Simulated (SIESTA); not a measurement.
Input of a SIESTA 5.4.2 run:

The input SiC.fdf:

```
SystemName                      SiC
SystemLabel                     SiC
NumberOfSpecies                 2
NumberOfAtoms                   2
%block ChemicalSpeciesLabel
  1  14 Si
  2   6 C
%endblock ChemicalSpeciesLabel

LatticeConstant                 1.0 Ang
%block LatticeVectors
     0.0000000000     2.1790000000     2.1790000000
     2.1790000000     0.0000000000     2.1790000000
     2.1790000000     2.1790000000     0.0000000000
%endblock LatticeVectors
AtomicCoordinatesFormat         Fractional
%block AtomicCoordinatesAndAtomicSpecies
     0.0000000000     0.0000000000     0.0000000000  1  Si
     0.7500000000     0.7500000000     0.7500000000  2  C
%endblock AtomicCoordinatesAndAtomicSpecies

%block kgrid.MonkhorstPack
    8   0   0  0.0
    0   8   0  0.0
    0   0   8  0.0
%endblock kgrid.MonkhorstPack
XC.Functional                   LDA
XC.Authors                      PW92
PAO.BasisSize                   TZP
PAO.EnergyShift                 0.002 Ry
Mesh.Cutoff                     750 Ry
OccupationFunction              FD
ElectronicTemperature           0.05 eV
MaxSCFIterations                120
SCF.MustConverge                false
SCF.Mixer.Method                Pulay
SCF.Mixer.Weight                0.25
SCF.Mixer.History               8
SCF.DM.Tolerance                5.0e-05
SCF.H.Tolerance                 1.0e-03 eV
WriteForces                     true
Charge.Mulliken                 end
MD.TypeOfRun                    Broyden
MD.Steps                        40
MD.MaxForceTol                  0.01 eV/Ang
MD.MaxDispl                     0.1 Ang
WriteCoorStep                   true
AtomCoorFormatOut               Fractional
MD.VariableCell                 true
MD.MaxStressTol                 0.05 GPa
```

Potentials or basis: PseudoDojo 0.4 standard (LDA files), TZP (energy shift 0.002 Ry).

Launch:

```bash
$ siesta < SiC.fdf > SiC.out 2>&1
```

Q: Predict the band gap on the k mesh.

A: 1.31 eV, indirect (least direct gap 4.53 eV).

Q: What does it give for the space group after relaxing (to 0.05 Å)?

A: F-43m (No. 216).

The path:
```csv
step,energy change (eV),largest force (eV/Å),pressure (GPa),volume (Å³)
1,0.0000,0.0000,-2.03,20.69
2,-0.0001,0.0000,-1.88,20.68
3,-0.0012,0.0000,-0.11,20.51
4,-0.0012,0.0000,0.03,20.50
```

Caveat: the basis of atomic orbitals isn't converged, which shifts pressures, moduli and gaps. Expect the measured gap to be larger: semilocal functionals such as LDA lack the derivative discontinuity.

Timing: the LDA cell relaxation behind this (2 atoms in its input) took 5.3 min on one thread of Arm Neoverse V2. The host was shared, so the time is rough.
